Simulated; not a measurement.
## Calculation log, KCl (Fm-3m) (phonons)

Method: r²SCAN, all-electron LAPW, scalar-relativistic.

The cell is the relaxed one with its volume scaled by 0.985.

Launched as:

```sh
dft run input.yaml --threads 1 --pin off --max-ram 3072MiB --backend cpu --events-out ev --progress --plain --runs-dir out
```

Input file:

```yaml
crystal:
  lattice:
    - [0.0, 3.13065832611, 3.13065832611]
    - [3.13065832611, 0.0, 3.13065832611]
    - [3.13065832611, 3.13065832611, 0.0]
  atoms:
    - { symbol: K, position: [0.0, 0.0, 0.0] }
    - { symbol: Cl, position: [0.5, 0.5, 0.5] }
kpoints:
  mp_grid: { grid: [6, 6, 6] }
scf:
  occupations: { method: fixed }
hamiltonian:
  xc: r2scan
  pseudopotentials: { kind: all_electron, lapw: { basis_error: 0.0005 } }
phonons:
  qmesh: [2, 2, 2]
  qpath:
    path:
      - [0.0, 0.0, 0.0]
      - [0.5, 0.0, 0.5]
      - [0.625, 0.25, 0.625]
      - [0.375, 0.375, 0.75]
      - [0.0, 0.0, 0.0]
      - [0.5, 0.5, 0.5]
      - [0.5, 0.25, 0.75]
      - [0.5, 0.0, 0.5]
    npoints: 6
  temperatures: { t_min: 0, t_max: 1000, t_step: 100 }
```

Output:

```
Warning: RAYON_NUM_THREADS=1 ignored (pool sized by the plan → 1); use --threads N
LAPW: plane waves up to 6.526 Å⁻¹, error target 5.0e-4 eV per atom; small_component_spin mean_spin; Cl in spheres of 1.496 Å, 15 of its electrons in bands, Dirac shells []; K in spheres of 1.540 Å, 15 of its electrons in bands, ...
Engine: dft, x86_64-unknown-linux-gnu
Pseudopotentials: kind: all_electron
Pseudopotential: K, LAPW, valence charge 15, lapw/all_electron/scalar/gaussian/K, Koelling and Harmon's equation, gaussian nucleus
Pseudopotential: Cl, LAPW, valence charge 15, lapw/all_electron/scalar/gaussian/Cl, Koelling and Harmon's equation, gaussian nucleus
Functional definition: r2SCAN
  parameter k0 = 0.174
  parameter k1 = 0.065
  parameter a1 = 4.9479
  exchange = r2scan_x(k0 = k0, k1 = k1, a1 = a1)
  correlation = r2scan_c
davidson cushion auto → on  (no smearing: the cushion is to keep the highest requested band from converging to the state above it; pin scf.eigensolver.cushion to override)
Crystal: 4 atoms, lattice volume = 122.735 Å³
Basis set: ecut = 162.25709742558715 eV, 585 PW (Γ), FFT grids on a1, a2, −a1+a2+a3, exchange–correlation at level 3
[... 109 lines left out ...]
  ASR residual: 8.024e-4 → 0.000e0 eV/Å²; symmetrization residual: 7.864e-4 eV/Å²
  largest component of a force at the reference: 6.9e-31 eV/Å
  ASR residual per site (eV/Å²): 8.02e-4 2.89e-4
  Γ frequencies (cm⁻¹): 0.00 0.00 0.00 150.03 150.03 150.03
--- Phonons (by wavevector): 3 wavevectors in 2 supercells ---
  supercell 1 (2 cells, vectors [1, 0, 0], [0, 1, -1], [0, 0, 2] in multiples of the cell's): 2 displaced members by 0.01 Å; free energy -57912.981315 eV; taken off its force constants: by the sum rule 8.0e-4, by the ...
  symmetry images taken by strict's conditions (phonons.symmetry_images: auto; settled by no image being taken that strict refuses)
  supercell 2 (2 cells, vectors [1, 0, 0], [0, 1, 0], [0, 0, 2] in multiples of the cell's): 2 displaced members by 0.01 Å; free energy -57912.981315 eV; taken off its force constants: by the sum rule 1.3e-4, by the ...
  symmetry images taken by strict's conditions (phonons.symmetry_images: auto; settled by no image being taken that strict refuses)
  q = [0.0000, 0.0000, 0.0000] (star 1, supercell 1; hermiticity 0.00e0, symmetrization 7.23e-5): 0.00 0.00 0.00 150.03 150.03 150.03
  q = [0.0000, 0.0000, -0.5000] (star 4, supercell 2; hermiticity 9.73e-17, symmetrization 6.88e-16): 108.14 108.14 116.84 116.84 153.20 159.24
  q = [0.0000, -0.5000, -0.5000] (star 3, supercell 1; hermiticity 1.74e-16, symmetrization 4.30e-16): 57.87 57.87 107.29 154.17 154.17 159.11
  joined force constants: q→R imaginary residual 3.97e-17
  density of states and harmonic sums: on the 18×18×18 q-mesh, interpolated from the force constants of a 2×2×2 supercell (no non-analytic term)
  largest difference from the sums on the solved wave vectors: F 7.92e-2 eV, S 1.11e-4 and C_V 3.23e-5 eV/K
```

Self-consistency was reached.

**Phonons on the q mesh**

Harmonic phonons of a crystal by Kohn-Sham DFT at the given cell, standard atomic masses, acoustic sum rule imposed; negative wavenumbers are unstable modes; one row a degenerate set, branches counted upwards.

- Unstable phonons: no

```
point  q a (r.l.u.)  q b (r.l.u.)  q c (r.l.u.)  branch  phonon wavenumber (cm⁻¹)  degeneracy
Gamma             0             0             0       4                       150           3
    L           0.5             0             0       1                     108.1           2
    L           0.5             0             0       3                     116.8           2
    L           0.5             0             0       5                     153.2           1
    L           0.5             0             0       6                     159.2           1
    X           0.5           0.5             0       1                      57.9           2
    X           0.5           0.5             0       3                     107.3           1
    X           0.5           0.5             0       4                     154.2           2
    X           0.5           0.5             0       6                     159.1           1
```

Zone-centre phonons:

Optical zone-centre levels upwards with Mulliken labels, activity, and the element with most of the kinetic energy.

| Quantity | Value |
| --- | --- |
| Point group | m-3m |

```
number  phonon wavenumber (cm⁻¹)  label  infrared  raman  lead element
     1                       150    T1u       yes     no            Cl
```

**Harmonic thermodynamics**

Sums over wave vectors interpolated from the q mesh.

```
Zero point energy : 22.19 meV/atom
```

```tsv
temperature (K)	phonon heat capacity (k_B/atom)	phonon entropy (k_B/atom)	phonon free energy (meV/atom)
100	2.337	1.894	15.98
200	2.81	3.708	-8.82
300	2.913	4.871	-46.09
400	2.951	5.715	-91.87
500	2.968	6.375	-144.1
600	2.978	6.917	-201.4
700	2.984	7.377	-263
800	2.987	7.775	-328.4
900	2.99	8.127	-396.9
1000	2.992	8.442	-468.3
```

Limits of these numbers: cell scaled away from its relaxed volume; no LO-TO term at the zone centre; no LO-TO term in the interpolation; coarse q mesh.

Cost: 2.6 min on 1 thread of Intel(R) Xeon(R) Platinum 8259CL CPU @ 2.50GHz (Skylake/Cascade Lake) (shared host), peak memory 0.53 GiB.
